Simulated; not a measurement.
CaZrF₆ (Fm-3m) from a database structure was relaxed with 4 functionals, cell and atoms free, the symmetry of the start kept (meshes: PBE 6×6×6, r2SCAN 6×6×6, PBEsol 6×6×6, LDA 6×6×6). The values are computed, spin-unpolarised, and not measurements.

The LDA result:
```cif
data_structure
_symmetry_space_group_name_H-M 'P 1'
_symmetry_Int_Tables_number 1
_cell_length_a 5.9368
_cell_length_b 5.9368
_cell_length_c 5.9368
_cell_angle_alpha 60.000
_cell_angle_beta 60.000
_cell_angle_gamma 60.000
_cell_volume 147.96
loop_
_atom_site_label
_atom_site_type_symbol
_atom_site_fract_x
_atom_site_fract_y
_atom_site_fract_z
_atom_site_occupancy
Ca1 Ca 0.50000 0.50000 0.50000 1
Zr1 Zr 0.00000 0.00000 0.00000 1
F1 F 0.76253 0.23747 0.23747 1
F2 F 0.23747 0.76253 0.76253 1
F3 F 0.23747 0.76253 0.23747 1
F4 F 0.76253 0.23747 0.76253 1
F5 F 0.23747 0.23747 0.76253 1
F6 F 0.76253 0.76253 0.23747 1
```

The symmetry is Fm-3m (No. 225, cubic); conventional cell a = 8.396 Å, 18.50 Å³ an atom. Around Ca lie 6 F at 2.20 Å; around Zr lie 6 F at 1.99 Å; around F lie 1 Zr at 1.99 Å and 1 Ca at 2.20 Å.

**Question.** Order the functionals by the relaxed volume, smallest first.
A. LDA
B. PBE
C. PBEsol
D. r2SCAN

**Answer.** A (18.50 Å³/atom), C (19.27 Å³/atom), D (19.41 Å³/atom), B (19.92 Å³/atom).

**Question.** What lattice does PBEsol give?

**Answer.** a = 8.511 Å; the volume differs by +4.2 % from LDA's. Ca is surrounded by 6 F at 2.25 Å; Zr is surrounded by 6 F at 2.01 Å; F is surrounded by 1 Zr at 2.01 Å and 1 Ca at 2.25 Å.

**Question.** What lattice does PBE give?

**Answer.** a = 8.606 Å; the volume differs by +7.7 % from LDA's. Ca is surrounded by 6 F at 2.28 Å; Zr is surrounded by 6 F at 2.03 Å; F is surrounded by 1 Zr at 2.03 Å and 1 Ca at 2.28 Å.

**Question.** Held at the r2SCAN cell, what mean stress does LDA find, and does its sign point to its own minimum?

**Answer.** Yes. LDA -3.29 GPa, and its relaxed volume is -4.7 % from r2SCAN's. Compression counts positive, so a positive stress asks for a larger cell.

Wall time of the runs with 8 atoms in the input: LDA single point, 1.1 s; PBE band structure, 1.8 s; PBE relaxation, 4.3 s; PBEsol relaxation, 4.5 s; LDA relaxation, 4.8 s; r2SCAN relaxation, 7.9 s. They ran on 4 threads of Intel Xeon 6975P-C (Granite Rapids). Launch command: `dft run input.yaml --threads 4 --pin off --max-ram 7372MiB --backend cpu --events-out ev --progress --plain --runs-dir out`. The times give a sense of scale, and aren't a controlled comparison. The hosts were shared, so the times are rough. The program was a development build.
